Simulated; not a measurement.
## One atom moved over a plane in CaF$_{2}$

Method: DFT PBE, scalar-relativistic, plane waves, PAW. Settings: plane waves to 420 eV, k-mesh 10×10×10 (Γ-centred), Gaussian smearing 0.05 eV. No spin polarisation. Energies are free energies at this smearing, counted from the undisturbed cell; pressure is positive in compression.

The undisturbed cell (as given, not relaxed at this level; it stands at 2.2 GPa):

```
CELL_PARAMETERS angstrom
0.00000 2.73125 2.73125
2.73125 0.00000 2.73125
2.73125 2.73125 0.00000
ATOMIC_POSITIONS crystal
Ca 0.00000 0.00000 0.00000
F 0.25000 0.25000 0.25000
F 0.75000 0.75000 0.75000
```

Atom 1 (Ca) is moved by p along (0.707, 0.707, 0.000) and q along (0.000, 0.000, 1.000) (Å), all else fixed. Points are written (p, q).

p was sampled at -0.600, -0.300, 0.000, 0.300, 0.600 and q at -0.600, -0.300, 0.000, 0.300, 0.600.

Q: Where on the computed points is the energy highest, and how high?

A: At (-0.600, -0.600), (-0.600, 0.600), (0.600, -0.600), (0.600, 0.600): 4.57 eV/cell.

Q: Away from (0, 0), which computed point is lowest?

A: (0.000, -0.300), (0.000, 0.300): 0.20 eV/cell.

The map, in eV/cell:

| p \ q | -0.600 | -0.300 | 0.000 | 0.300 | 0.600 |
| --- | --- | --- | --- | --- | --- |
| -0.600 | 4.57 | 2.04 | 1.21 | 2.04 | 4.57 |
| -0.300 | 1.49 | 0.54 | 0.22 | 0.54 | 1.49 |
| 0.000 | 0.82 | 0.20 | 0.00 | 0.20 | 0.82 |
| 0.300 | 1.49 | 0.54 | 0.22 | 0.54 | 1.49 |
| 0.600 | 4.57 | 2.04 | 1.21 | 2.04 | 4.57 |

Cost: 9 runs of about 3.4 core-minutes in all, on Intel Xeon Processor @ 2.50GHz (Skylake/Cascade Lake) (shared hosts).